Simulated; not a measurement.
Input file of a DFT run on CrAuTe4 with the program:

```yaml
crystal:
  lattice:
    - [5.381100786, 0.0, 0.0514644324]
    - [0.0, 4.0175863108, 0.0]
    - [-0.0695322682, 0.0, 7.2607323035]
  atoms:
    - { symbol: Au, position: [0.0, 0.0, 0.0] }
    - { symbol: Cr, position: [0.0, 0.5, 0.5], spin: 2.98 }
    - { symbol: Te, position: [0.7648963675, 0.5, 0.1757610121] }
    - { symbol: Te, position: [0.7092257819, 0.0, 0.625798933] }
    - { symbol: Te, position: [0.2351036325, 0.5, 0.8242389879] }
    - { symbol: Te, position: [0.2907742181, 0.0, 0.374201067] }
basis:
  ecutwfc: 420
  ecutrho_ratio: 4
kpoints:
  mp_grid: { grid: [6, 8, 4] }
hamiltonian:
  xc: pbesol
scf:
  occupations: { method: gaussian, width: 0.05 }
  lower_state_search: "off"
output:
  forces: true
  stress: true
  eigenvalues: true
  populations: true
magnetization:
  spin_polarized: true
relax:
  f_tol: 0.001
  max_steps: 40
checkpoint:
  read: start.run
```

Launched as:
```sh
dft run input.yaml --threads 4 --pin off --max-ram 7168MiB --backend cpu --events-out ev --progress --plain --runs-dir out
```

The folder start.run holds the converged state of an earlier run on the same cell; the run starts from that state's density and uses only the symmetry operations that the state has.

The chain of runs began from a structure of the Materials Project database, expanded in volume; all values here are this work's own. Such entries can be computed or ordered models and not known phases.

**Question.** What will the run give?

**Answer.** Energy lowered by 0.0 meV/atom, pressure 0.0 GPa, gap on the mesh zero (metallic), site spin moments Cr 2.71 μB (PBEsol, scalar-relativistic).

**Question.** About how long does the run take on 4 threads of AMD EPYC 9R45 96-Core Processor (Zen 5), with other jobs on the host, and how much memory does it need?

**Answer.** About 18 s, with a peak of 1.2 GiB.

The output:

```
Pseudopotentials: kind: paw
Pseudopotential: Au, paw, valence charge 19, recommended cutoff 420 eV (normal), Au.paw
Pseudopotential: Cr, paw, valence charge 14, recommended cutoff 420 eV (normal), Cr.paw
Pseudopotential: Te, paw, valence charge 16, recommended cutoff 420 eV (normal), Te.paw
Crystal: 6 atoms, lattice volume = 156.984 Å³
Basis set: ecut = 420 eV, 3069 PW (Γ), exchange–correlation on 72×54×100 points (8 copies of the dense FFT grid, shifted against one another)
Bands: 60, of which v1, the nominal top of the filled ones, is band 49 counted from 1 (48 counted from 0)
Symmetry: 4 space group operations
Space group: P2/m (ITA 10), of the structure as read, at distance tolerance 5.4e-5 Å
Magnetic group: BNS 10.42 (UNI 49), of the structure as read, at distance tolerance 5.4e-5 Å
k-points: 70 of 192
Initial density: read from a saved state, or passed on in memory by an earlier SCF of this step, an earlier step, the calling program or the single point that the run made first
Starting moments: Σ|m| = 2.98 μB on 1 of 6 sites; this step starts from the density that it was given
Initial wavefunctions: pseudopotential atomic-orbital guess
Functional: x = pbesol(κ = 0.804, μ = 0.12346), c = pbesol(β = 0.046)
iter 1 solved again at ethr=2.14e-7 eV; its pass at ethr=3.10e-3 eV (dr2=2.08e-4 eV) is discarded
```

SCF trace (energy estimate counted from the last row; the run made several SCF loops, for ionic steps, more bands or searches for a lower state, numbered loop.iteration):
```
iteration  ΔE (eV)  density residual (eV)  M (μB)
      1.1  3.0e-06               3.59e-10   2.805
      1.2  2.0e-06               7.01e-11   2.805
      1.3  2.0e-06               1.58e-11   2.805
      2.1  1.0e-06                2.50e-6   2.804
      2.2  1.0e-06                8.26e-7   2.804
      2.3  1.0e-06                5.35e-7   2.804
      2.4  1.0e-06                1.30e-8   2.804
      2.5  1.0e-06                1.84e-9   2.804
      2.6  1.0e-06                1.11e-9   2.804
      2.7  1.0e-06               1.25e-10   2.804
      3.1    0.000                3.19e-7   2.804
      3.2    0.000                1.17e-7   2.804
      3.3    0.000                8.80e-8   2.804
      3.4    0.000                2.32e-9   2.804
      3.5    0.000               5.93e-10   2.804
```

```
SCF converged after 5 iterations
Magnetization: 2.8039 μB (49.9020 up, 47.0980 down)
Absolute magnetization: 3.3987 μB (∫|ρ↑−ρ↓|, with the PAW one-centre terms)
Per-site moments (μB) at R_I (Å): [(0.00784, 1.11185), (2.71255, 1.10224), (-0.02562, 1.10224), (-0.04834, 1.11595), (-0.02562, 1.10224), (-0.04834, 1.11595)]
Free energy (F): -43963.006231 eV
E sigma→0 (E₀):  -43963.004702 eV
Entropy (-TS):   -0.003058 eV (-0.510 meV/atom)
Fermi energy:    11.319566 eV
--- Forces (eV/Å), atoms counted from 1 ---
  atom   1  Au     0.00000000     0.00000000     0.00000000
  atom   2  Cr     0.00000000     0.00000000     0.00000000
  atom   3  Te     0.00035378     0.00000000    -0.00026426
  atom   4  Te     0.00028908     0.00000000     0.00027666
  atom   5  Te    -0.00035378     0.00000000     0.00026426
  atom   6  Te    -0.00028908     0.00000000    -0.00027666
--- Stress (GPa, compression-positive) ---
       -0.003365       0.000000       0.002776
        0.000000       0.010256       0.000000
        0.002776       0.000000      -0.011407
  P = ⅓ Tr σ = -0.0015 GPa (-0.015 kbar)
--- Relaxed structure (3 steps of the walk, 3 accepted, 0 SCFs on fresh bases) ---
  F+E_penalty+E_count = -43963.00623113 eV   max|allowed force component| = 3.538e-4 eV/Å
  atoms:
    - { symbol: Au, position: [0.00000, 0.0, 0.00000] }
    - { symbol: Cr, position: [0.0, 0.5, 0.5] }
    - { symbol: Te, position: [0.76496, 0.5, 0.17583] }
    - { symbol: Te, position: [0.70919, 0.0, 0.62581] }
    - { symbol: Te, position: [0.23504, 0.5, 0.82417] }
    - { symbol: Te, position: [0.29081, 0.0, 0.37419] }
--- Löwdin populations: 6 sites ---
  site symbol       q [e]    m [muB]
     0     Au     18.5360     0.0149
     1     Cr     13.6456     3.0440
     2     Te     16.1192    -0.0486
     3     Te     16.0661    -0.0954
     4     Te     16.1192    -0.0486
     5     Te     16.0661    -0.0954
```

No spin–orbit coupling, a notable omission for heavy elements. Site moments are of spin, integrated over atomic spheres. No antiparallel order was tried.
